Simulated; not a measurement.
# ThAs (Fm-3m): settings compared

One crystal, ThAs, is run at these levels: PBEsol+U, LDA; tasks: density of states, band structure.

All numbers are computed with an electronic-structure code; they aren't measurements. Logs are shortened: lines on timing, memory, paths and dates and some standing lists are left out, and cuts for length are marked.

## Step 1: Starting point

Symmetry: Fm-3m, No. 225, cubic system. Conventional cell: a = 5.972 Å, b = 5.972 Å, c = 5.972 Å, α = 90.00°, β = 90.00°, γ = 90.00°. Th (site symmetry m-3m) has 6 As at 2.99 Å as nearest neighbours. As (site symmetry m-3m) has 6 Th at 2.99 Å as nearest neighbours.

## Step 2: Density of states, PBEsol+U

input.yaml reads:

```yaml
crystal:
  lattice:
    - [0.0, 2.986, 2.986]
    - [2.986, 0.0, 2.986]
    - [2.986, 2.986, 0.0]
  atoms:
    - { symbol: Th, position: [0.0, 0.0, 0.0] }
    - { symbol: As, position: [0.5, 0.5, 0.5] }
hamiltonian:
  xc: pbesol
  pseudopotentials: { kind: paw }
  hubbard: { sites: [{ species: Th, l: f, u_eff: 5.0 }] }
kpoints:
  mp_grid: { grid: [8, 8, 8] }
scf:
  occupations: { method: fermi_dirac, width: 0.05 }
  n_extra_bands: 6
output:
  forces: true
  stress: true
  eigenvalues: true
  dos: { projected: false, de: 0.05, nscf_kmesh: { grid: [12, 12, 12] } }
```

Potentials or basis: built-in PAW.

Run with:

```bash
dft run input.yaml --threads 2 --pin off --max-ram 5632MiB --backend cpu --events-out ev --progress --plain --runs-dir out
```

What it wrote:

```text
Warning: RAYON_NUM_THREADS=2 ignored (pool sized by the plan → 2); use --threads N
Th: projections on atomic orbitals take those of the free atom [Xe 4f14 5d10] 5f0 6s2 6p6 6d2 7s2, of charge +0.00 (hamiltonian.pseudopotentials.projection_atoms); the dataset's partial waves leave at most 9.8e-5 of an orbital's norm unspanned inside its sphere
As: projections on atomic orbitals take those of the free atom [Ar] 3d10 4s2 4p3, of charge +0.00 (hamiltonian.pseudopotentials.projection_atoms); the dataset's partial waves leave at most 1.7e-6 of an orbital's norm unspanned inside its sphere
scf.n_extra_bands = 6 over 14 filled bands (N_el = 27.0): the run solves 20 bands
Engine: dft, x86_64-unknown-linux-gnu
Pseudopotentials: kind: paw
Pseudopotential: Th, paw, valence charge 12, recommended cutoff 420 eV (normal), Th.paw
Pseudopotential: As, paw, valence charge 15, recommended cutoff 420 eV (normal), As.paw
Functional definition: PBEsol
  exchange = pbesol_x
  correlation = pbesol_c
Crystal: 2 atoms, lattice volume = 53.248 Å³
Basis set: ecut = 420 eV, 1037 PW (Γ), exchange–correlation on 60×60×60 points (8 copies of the dense FFT grid, shifted against one another)
Bands: 20, of which v1, the nominal top of the filled ones, is band 14 counted from 1 (13 counted from 0)
Symmetry: 48 space group operations
Space group: Fm-3m (ITA 225), of the structure as read, at distance tolerance 3.8e-5 Å
k-points: 29 of 512
Non-local potential: Th, projectors of the file, l = 0: 3, l = 1: 2, l = 2: 2, l = 3: 3
Non-local potential: As, projectors of the file, l = 0: 2, l = 1: 2, l = 2: 3, l = 3: 1
PAW form: soft (Blöchl's): semilocal exchange-correlation on the pseudo side does not see the compensation charge
PAW frozen core: Th, regenerated for the run's functional, and the local potential with it (the file was generated under x = pbe(κ = 0.804, μ = 0.2195149727645171), c = pbe(β = 0.06672455060314922))
PAW frozen core: As, regenerated for the run's functional, and the local potential with it (the file was generated under x = pbe(κ = 0.804, μ = 0.2195149727645171), c = pbe(β = 0.06672455060314922))
PAW one-centre angular grid: Th, 590 points (default); XC on 64 Gauss nodes
PAW one-centre angular grid: As, 590 points (default); XC on 64 Gauss nodes
Initial density: superposition of atomic densities (chi_scale 0.1, normalization cell, long waves kept (reshape's long-wave potential 0.00 eV rms))
Initial wavefunctions: pseudopotential atomic-orbital guess
Functional: x = pbesol(κ = 0.804, μ = 0.12345679012345678), c = pbesol(β = 0.046)
iter 1 solved again at ethr=1.67e-3 eV; its pass at ethr=3.10e-3 eV (dr2=4.50e-1 eV) is discarded
SCF iter   1: F=—  HF=-17871.096913 eV  |F-HF|=—  |Δ(HF+E_count)|=         —  Δρ=3.31e-2  dr2=4.53e-1  ethr=1.67e-3  ⟨swp⟩=1.0  Hψ=3162  notcnv=0
preconditioner: auto → Kerker (q_TF=auto, 2.436 Å⁻¹)  [metal: Δε(μ)=0.085 eV  Ē_g=13.043 eV  σ=0.050 eV  W_gap=0.38  n_scr=14 (ndim 8)  ℏωp=19.7 eV  f_vac=0.000  D(μ)=1.70/eV (n_scr^D=14)]
SCF iter   2: F=—  HF=-17870.999811 eV  |F-HF|=—  |Δ(HF+E_count)|=   9.71e-2  Δρ=1.98e-2  dr2=1.62e-1  ethr=1.67e-3  ⟨swp⟩=2.9  Hψ=1089  notcnv=0  defer=1
SCF iter   3: F=—  HF=-17870.940476 eV  |F-HF|=—  |Δ(HF+E_count)|=   5.93e-2  Δρ=4.40e-3  dr2=8.68e-3  ethr=6.00e-4  ⟨swp⟩=2.9  Hψ=1169  notcnv=0  defer=1
SCF iter   4: F=—  HF=-17870.932258 eV  |F-HF|=—  |Δ(HF+E_count)|=   8.22e-3  Δρ=1.08e-3  dr2=6.48e-4  ethr=3.21e-5  ⟨swp⟩=2.1  Hψ=1132  notcnv=0  defer=1
SCF iter   5: F=—  HF=-17870.932570 eV  |F-HF|=—  |Δ(HF+E_count)|=   3.12e-4  Δρ=2.21e-4  dr2=2.00e-5  ethr=2.40e-6  ⟨swp⟩=2.1  Hψ=909  notcnv=0  defer=1
SCF iter   6: F=—  HF=-17870.932569 eV  |F-HF|=—  |Δ(HF+E_count)|=   1.66e-6  Δρ=4.07e-5  dr2=9.16e-7  ethr=7.41e-8  ⟨swp⟩=2.0  Hψ=960  notcnv=0  defer=1
SCF iter   7: F=-17870.932569 eV  HF=-17870.932569 eV  |F-HF|=1.08e-8  |Δ(HF+E_count)|=   2.71e-7  Δρ=1.01e-5  dr2=6.97e-8  ethr=3.70e-10  ⟨swp⟩=7.4  Hψ=3025  notcnv=0
SCF 1 converged in 7 iterations: F = -17870.932569 eV  dr2 = 6.97e-8
NSCF: frozen V_eff on 72 k-points
SCF converged after 7 iterations
Free energy (F): -17870.932569 eV
Harris-Foulkes:  -17870.932569 eV  (|F-HF|=1.08e-8)
Internal energy: -17870.918652 eV  (E = F + TS)
E sigma→0 (E₀):  -17870.925611 eV
Entropy (-TS):   -0.013916 eV (-6.958 meV/atom)
Fermi energy:    14.177634 eV
--- Per-component energies (eV) ---
  E_band       = -206.506463
  E_kinetic    = 328.642787
  E_local      = -2138.875048  (includes V_loc(G=0)·N_el)
  E_nonlocal   = -513.916791
  E_hartree    = 1095.281002
  E_xc         = -467.165845
  E_vxc        = -260.172363  (∫ρ·V_xc dr)
  E_hubbard    = 0.678303  (on-site DFT+U / exact-exchange correction)
  E_vhub       = 0.662243  (the Hubbard potential's part of the band-sum identity)
  E_paw        = -13664.061373  (= ΣΔE_a)
  E_vpaw       = 186.596691  (= ΣTr[D̂ρ^β])
  E_aug_tail   = 0.000008  (compensation charges beyond the density's cutoff)
  E_ewald      = -2512.605453
  E_core_change = 1.103757  (= ΣΔE_core)
  E_smearing   = -0.013916  (= −TS)
  E_closure    = -0.000000  (closes the sum)
  Σ components = -17870.932569   (vs F -17870.932569, Δ=0.00e0)
--- Forces (eV/Å), atoms counted from 1 ---
  atom   1  Th    -0.00000000     0.00000000     0.00000000
  atom   2  As     0.00000000     0.00000000     0.00000000
  max |Σ_I F_I| component: 1.18e-30 eV/Å
--- Stress (GPa, compression-positive) ---
        1.295429      -0.000000      -0.000000
       -0.000000       1.295429      -0.000000
       -0.000000      -0.000000       1.295429
  P = ⅓ Tr σ = 1.2954 GPa (12.954 kbar)
--- Band table (eV; the first three rows and the last of 29) ---
  k-point 0: bands = ["-26.5893", "-21.2388", "-21.2388", "-21.2186", "-21.2186", "-21.2186", "-4.1441", "-4.1441", "-4.1441", "2.2197", "12.8403", "12.8403", "12.8403", "13.8235", "13.8235", "13.8235", "14.9684", "14.9684", "15.9652", "16.8067"]
  k-point 1: bands = ["-26.5851", "-21.2389", "-21.2389", "-21.2185", "-21.2185", "-21.2185", "-4.2831", "-4.1510", "-4.1510", "2.4956", "11.7579", "12.1474", "12.1474", "14.0708", "14.1370", "14.1370", "15.7857", "15.7857", "16.8899", "17.0976"]
  k-point 2: bands = ["-26.5749", "-21.2390", "-21.2390", "-21.2184", "-21.2182", "-21.2182", "-4.5871", "-4.1673", "-4.1673", "3.1727", "10.2499", "11.2351", "11.2351", "14.4167", "14.8824", "14.8824", "16.9689", "16.9689", "17.5674", "17.9587"]
  k-point 28: bands = ["-26.5513", "-21.2388", "-21.2354", "-21.2181", "-21.2181", "-21.2175", "-4.5625", "-4.5625", "-4.4414", "3.3110", "10.3636", "11.4052", "11.4052", "15.0770", "15.0770", "17.0743", "17.3319", "17.4807", "17.4807", "17.9598"]
Occupation matrices written to <dir>
```

Wall time 4.4 s (2 threads of AMD EPYC 7R43 (Zen 3), shared host); peak memory 0.43 GiB.

Results:

| Property | Result |
| --- | --- |
| Free energy | -17870.9326 eV |
| Pressure | 1.3 GPa |
| Band gap on the k mesh | none (metal or under the smearing width) |
| Density of states at the Fermi level | 1.00 states/eV per cell |

States per cell in windows of 1 eV (zero at the Fermi level; states under -8 eV left out):
| from (eV) | total |
| --- | --- |
| -8.0 | 0.00 |
| -7.0 | 0.00 |
| -6.0 | 0.16 |
| -5.0 | 1.16 |
| -4.0 | 1.99 |
| -3.0 | 2.51 |
| -2.0 | 0.36 |
| -1.0 | 0.74 |
| 0.0 | 1.19 |
| 1.0 | 1.67 |
| 2.0 | 3.48 |
| 3.0 | 6.74 |
| 4.0 | 0.00 |
| 5.0 | 0.00 |
| 6.0 | 0.00 |
| 7.0 | 0.00 |

Eigenvalues of the final occupation matrices:
| site | spin | trace | eigenvalues |
| --- | --- | --- | --- |
| site 1 | 1 | 0.14 | 0.01 0.02 0.02 0.02 0.03 0.03 0.03 |

Caveat: the magnetic or orbital state may not be the lowest; spin-orbit coupling is left out, which moves the levels of the heavy elements; U without spin polarisation on a metal has little footing; the PAW data sets come from PBE, with cores solved anew for the run's functional, which leaves a small shift of forces and pressure; the U is typed as a test and isn't derived for this compound.

## Step 3: Density of states, PBEsol+U

input.yaml, as its differences from that of step 2:

```diff
@@ -11,3 +11,3 @@
   pseudopotentials: { kind: paw }
-  hubbard: { sites: [{ species: Th, l: f, u_eff: 5.0 }] }
+  hubbard: { sites: [{ species: Th, l: f, u_eff: 6.0 }] }
 kpoints:
```

Potentials or basis: built-in PAW.

Run with:

```bash
dft run input.yaml --threads 2 --pin off --max-ram 5632MiB --backend cpu --events-out ev --progress --plain --runs-dir out
```

What it wrote:

```text
Warning: RAYON_NUM_THREADS=2 ignored (pool sized by the plan → 2); use --threads N
Th: projections on atomic orbitals take those of the free atom [Xe 4f14 5d10] 5f0 6s2 6p6 6d2 7s2, of charge +0.00 (hamiltonian.pseudopotentials.projection_atoms); the dataset's partial waves leave at most 9.8e-5 of an orbital's norm unspanned inside its sphere
As: projections on atomic orbitals take those of the free atom [Ar] 3d10 4s2 4p3, of charge +0.00 (hamiltonian.pseudopotentials.projection_atoms); the dataset's partial waves leave at most 1.7e-6 of an orbital's norm unspanned inside its sphere
scf.n_extra_bands = 6 over 14 filled bands (N_el = 27.0): the run solves 20 bands
Engine: dft, x86_64-unknown-linux-gnu
Pseudopotentials: kind: paw
Pseudopotential: Th, paw, valence charge 12, recommended cutoff 420 eV (normal), Th.paw
Pseudopotential: As, paw, valence charge 15, recommended cutoff 420 eV (normal), As.paw
Functional definition: PBEsol
  exchange = pbesol_x
  correlation = pbesol_c
Crystal: 2 atoms, lattice volume = 53.248 Å³
Basis set: ecut = 420 eV, 1037 PW (Γ), exchange–correlation on 60×60×60 points (8 copies of the dense FFT grid, shifted against one another)
Bands: 20, of which v1, the nominal top of the filled ones, is band 14 counted from 1 (13 counted from 0)
Symmetry: 48 space group operations
Space group: Fm-3m (ITA 225), of the structure as read, at distance tolerance 3.8e-5 Å
k-points: 29 of 512
Non-local potential: Th, projectors of the file, l = 0: 3, l = 1: 2, l = 2: 2, l = 3: 3
Non-local potential: As, projectors of the file, l = 0: 2, l = 1: 2, l = 2: 3, l = 3: 1
[... 25 lines left out ...]
Entropy (-TS):   -0.013051 eV (-6.526 meV/atom)
Fermi energy:    14.226519 eV
--- Per-component energies (eV) ---
  E_band       = -206.550620
  E_kinetic    = 328.546779
  E_local      = -2138.098715  (includes V_loc(G=0)·N_el)
  E_nonlocal   = -514.481648
  E_hartree    = 1095.083190
  E_xc         = -467.315167
  E_vxc        = -260.350702  (∫ρ·V_xc dr)
  E_hubbard    = 0.704902  (on-site DFT+U / exact-exchange correction)
  E_vhub       = 0.690444  (the Hubbard potential's part of the band-sum identity)
  E_paw        = -13663.730879  (= ΣΔE_a)
  E_vpaw       = 186.980801  (= ΣTr[D̂ρ^β])
  E_aug_tail   = 0.000008  (compensation charges beyond the density's cutoff)
  E_ewald      = -2512.605453
  E_core_change = 1.103757  (= ΣΔE_core)
  E_smearing   = -0.013051  (= −TS)
  E_closure    = 0.000000  (closes the sum)
  Σ components = -17870.806278   (vs F -17870.806278, Δ=0.00e0)
--- Forces (eV/Å), atoms counted from 1 ---
  atom   1  Th    -0.00000000     0.00000000     0.00000000
  atom   2  As     0.00000000    -0.00000000     0.00000000
  max |Σ_I F_I| component: 3.94e-31 eV/Å
--- Stress (GPa, compression-positive) ---
        1.861229       0.000000       0.000000
       -0.000000       1.861229      -0.000000
        0.000000      -0.000000       1.861229
  P = ⅓ Tr σ = 1.8612 GPa (18.612 kbar)
--- Band table (eV; the first three rows and the last of 29) ---
  k-point 0: bands = ["-26.6426", "-21.2246", "-21.2246", "-21.2043", "-21.2043", "-21.2043", "-4.1819", "-4.1819", "-4.1819", "2.2266", "12.9411", "12.9411", "12.9411", "13.8157", "13.8157", "13.8157", "14.9576", "14.9576", "15.9675", "17.2383"]
  k-point 1: bands = ["-26.6384", "-21.2247", "-21.2247", "-21.2043", "-21.2042", "-21.2042", "-4.3196", "-4.1888", "-4.1888", "2.5023", "11.8071", "12.1971", "12.1971", "14.1111", "14.1421", "14.1421", "15.8585", "15.8585", "16.9428", "17.5205"]
  k-point 2: bands = ["-26.6283", "-21.2248", "-21.2248", "-21.2041", "-21.2039", "-21.2039", "-4.6213", "-4.2050", "-4.2050", "3.1806", "10.2741", "11.2543", "11.2543", "14.4934", "14.9095", "14.9095", "17.2183", "17.2183", "17.9914", "18.3644"]
  k-point 28: bands = ["-26.6045", "-21.2246", "-21.2213", "-21.2038", "-21.2038", "-21.2033", "-4.5978", "-4.5978", "-4.4768", "3.3205", "10.3823", "11.4055", "11.4055", "15.1793", "15.1793", "17.1407", "17.6149", "17.9190", "17.9190", "18.2196"]
Occupation matrices written to <dir>
```

occupation_matrices:

```text
# The occupation matrices of the corrected shells as a run of the program 0.0.0 ended. An entry of
# hamiltonian.hubbard.sites starts from them by `starting_ns: <path of this file>`, where that key's refused
[... 24 lines left out ...]
      - [-8.528679072281356e-19, 2.464844590495096e-20, -1.275962008438862e-20, 0.01317259575371392, -1.7269148766343214e-19, -1.3720997733856682e-21, 2.3817831891560347e-20]
      - [5.782011230183658e-20, -4.7936380130020056e-20, 1.2386881892565496e-21, -1.8624401481950094e-19, 0.005766659907028352, 6.751258813972744e-21, -1.861451058386847e-20]
      - [1.687172024462612e-20, -0.005662728293183569, -9.984877900400231e-20, -8.14836335142007e-21, 2.030378597004155e-20, 0.020483146544913084, 4.713768344178017e-19]
      - [-7.20392824515394e-20, -1.1545150727440835e-19, 0.005662728293183564, 2.3817831891560347e-20, 2.3737136778846546e-20, 2.0710255487446002e-19, 0.020483146544913077]
```

Wall time 4.2 s (2 threads of AMD EPYC 7R43 (Zen 3), shared host); peak memory 0.43 GiB.

What came out:

```
Free energy                          : -17870.8063 eV
Pressure                             : 1.9 GPa
Band gap on the k mesh               : none (metal or under the smearing width)
Density of states at the Fermi level : 0.97 states/eV per cell
```

States per cell in windows of 1 eV (zero at the Fermi level; states under -8 eV left out):
```
from (eV)  total
     -8.0   0.00
     -7.0   0.00
     -6.0   0.18
     -5.0   1.17
     -4.0   2.08
     -3.0   2.39
     -2.0   0.36
     -1.0   0.73
      0.0   1.15
      1.0   1.57
      2.0   2.86
      3.0   6.00
      4.0   1.49
      5.0   0.00
      6.0   0.00
      7.0   0.00
```

Eigenvalues of the final occupation matrices:
| site | spin | trace | eigenvalues |
| --- | --- | --- | --- |
| site 1 | 1 | 0.12 | 0.01 0.01 0.01 0.01 0.02 0.02 0.02 |

Caveat: the magnetic or orbital state may not be the lowest; spin-orbit coupling is left out, which moves the levels of the heavy elements; U without spin polarisation on a metal has little footing; the PAW data sets come from PBE, with cores solved anew for the run's functional, which leaves a small shift of forces and pressure; the U is typed as a test and isn't derived for this compound.

## Step 4: Density of states, PBEsol+U

input.yaml, as its differences from that of step 3:

```diff
@@ -11,3 +11,3 @@
   pseudopotentials: { kind: paw }
-  hubbard: { sites: [{ species: Th, l: f, u_eff: 6.0 }] }
+  hubbard: { sites: [{ species: Th, l: f, u_eff: 8.0 }] }
 kpoints:
```

Run with:

```bash
dft run input.yaml --threads 2 --pin off --max-ram 5632MiB --backend cpu --events-out ev --progress --plain --runs-dir out
```

It took 4 s on 2 threads of AMD EPYC 7R43 (Zen 3), shared host; peak memory 0.42 GiB.

The run converged. Its results:

| Property | Result |
| --- | --- |
| Free energy | -17870.6006 eV |
| Pressure | 2.9 GPa |
| Band gap on the k mesh | none (metal or under the smearing width) |
| Density of states at the Fermi level | 0.92 states/eV per cell |

Levels at points of the mesh, in eV from the Fermi level:
```
             k point  band 12  band 13  band 14  band 15  band 16  band 17
  (0.00, 0.00, 0.00)    -1.19    -1.19    -0.50    -0.50    -0.50     0.64
 (0.00, 0.00, -0.50)    -3.88    -3.88     2.53     2.61     2.61     2.94
(0.00, -0.50, -0.50)    -2.54    -1.52    -1.52     2.08     3.16     3.87
```

States per cell in windows of 1 eV (zero at the Fermi level; states under -8 eV left out):
```tsv
from (eV)	total
-8.0	0.00
-7.0	0.00
-6.0	0.32
-5.0	1.19
-4.0	2.62
-3.0	1.76
-2.0	0.35
-1.0	0.76
0.0	1.14
1.0	1.56
2.0	2.63
3.0	2.93
4.0	4.72
5.0	0.00
6.0	0.00
7.0	0.00
```

Eigenvalues of the final occupation matrices:
```
  site  spin  trace                         eigenvalues
site 1     1   0.09  0.00 0.01 0.01 0.01 0.02 0.02 0.02
```

Caveat: the magnetic or orbital state may not be the lowest; spin-orbit coupling is left out, which moves the levels of the heavy elements; U without spin polarisation on a metal has little footing; the PAW data sets come from PBE, with cores solved anew for the run's functional, which leaves a small shift of forces and pressure; the U is typed as a test and isn't derived for this compound.

(Continued in part 2 of 2.)
